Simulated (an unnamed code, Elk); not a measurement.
# Na₂S: Kohn–Sham core eigenvalues

```
CELL_PARAMETERS angstrom
0.00000 3.26300 3.26300
3.26300 0.00000 3.26300
3.26300 3.26300 0.00000
ATOMIC_POSITIONS crystal
Na 0.25000 0.25000 0.25000
Na 0.75000 0.75000 0.75000
S 0.00000 0.00000 0.00000
```

Atom numbers follow the list: Na1, Na2, S3.

The cell is COD entry 1011374, as deposited and not checked against the literature; nothing was relaxed.

Theory: DFT, PBE, all-electron APW+lo, Dirac cores, scalar-relativistic bands (Elk 11.2.3 with local patches).

The runs use a Γ-centred 7×7×7 k mesh, Fermi–Dirac smearing of 0.0272 eV, R·Kmax = 8 on the mean sphere radius, lmax = 10, no spin polarisation; Elk's stock basis has no local orbital for empty d or f shells, so empty levels can lie too high; the unnamed code's LAPW agrees with Elk's plain run of this crystal within 0.15 eV in the gap (where the two part, Elk's levels and gaps are left out).

Levels are Kohn–Sham eigenvalues in eV below the valence-band top. Cores are solved by the Dirac equation on point nuclei, without Breit or QED terms; the bands are scalar-relativistic. These are initial-state values: measured binding energies are usually larger (except deep s levels of the heaviest atoms), while splittings and shifts carry over better.

Na1 (sphere radius 2.20 bohr, 10.07 e inside): 1s 1027.09
S3 (sphere radius 2.20 bohr, 14.53 e inside): 1s 2396.8, 2s 202.92, 2p1/2 148.54, 2p3/2 147.28

Wall times with 3 atoms in the input: unnamed code, 4.5 s on one thread (processor not recorded). The unnamed code was a development build.
